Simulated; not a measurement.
Ga: other elements on the same sites

The calculation used an electronic-structure code, DFT PBE, scalar-relativistic, plane waves, PAW. (420 eV cutoff, 12×12×10 k-mesh, Gaussian smearing of 0.10 eV, no spin polarisation)

Starting point, cell and atoms relaxed:

```cif
data_structure
_symmetry_space_group_name_H-M 'Cmce'
_symmetry_Int_Tables_number 64
_cell_length_a 4.5730
_cell_length_b 7.7407
_cell_length_c 4.5893
_cell_angle_alpha 90.000
_cell_angle_beta 90.000
_cell_angle_gamma 90.000
_cell_volume 162.45
loop_
_atom_site_label
_atom_site_type_symbol
_atom_site_symmetry_multiplicity
_atom_site_Wyckoff_symbol
_atom_site_fract_x
_atom_site_fract_y
_atom_site_fract_z
_atom_site_occupancy
Ga1 Ga 8 f 0.50000 0.84371 0.41748 1
```

Each substitution replaces an element on all its sites; cell and atoms are then relaxed within the symmetry of the start. The crystals needn't be the stable forms of their compositions. Mesh and smearing follow each crystal's size and gap, and all runs are without spin polarisation.

Energies of formation count from the elements' standard states in the same functional (gases as molecules, bromine and mercury as crystals, carbon as graphite, phosphorus as black phosphorus), at zero temperature and without zero-point motion.

Problem. Rank these by volume per atom, smallest first.
A. Ge (Ga→Ge)
B. V (Ga→V)
C. Cr (Ga→Cr)
D. Al (Ga→Al)
E. Ga (the start)

Solution. C (12.05 Å³), B (13.94 Å³), E (20.31 Å³), D (20.50 Å³), A (21.46 Å³).

Problem. Rank them by formation energy in this structure, most negative first. Some lie within 10 meV/atom of each other, which is a tie at this accuracy.
A. Cr (Ga→Cr)
B. Ge (Ga→Ge)
C. V (Ga→V)
D. Al (Ga→Al)
E. Ga (the start)

Solution. E (-0.001 eV/atom), D (0.184 eV/atom), C (0.260 eV/atom), B (0.267 eV/atom), A (0.496 eV/atom).

Cost: 10 of the runs behind this took 1.4 s to 2.2 min of wall time each (median 33 s), on one thread of Intel Xeon 6975P-C (Granite Rapids), where recorded. Launch command of the longest: `dft run input.yaml --threads 1 --pin off --max-ram 2560MiB --backend cpu --events-out ev --progress --plain --runs-dir out`. Some hosts were shared, so the times are rough. The program was a development build.
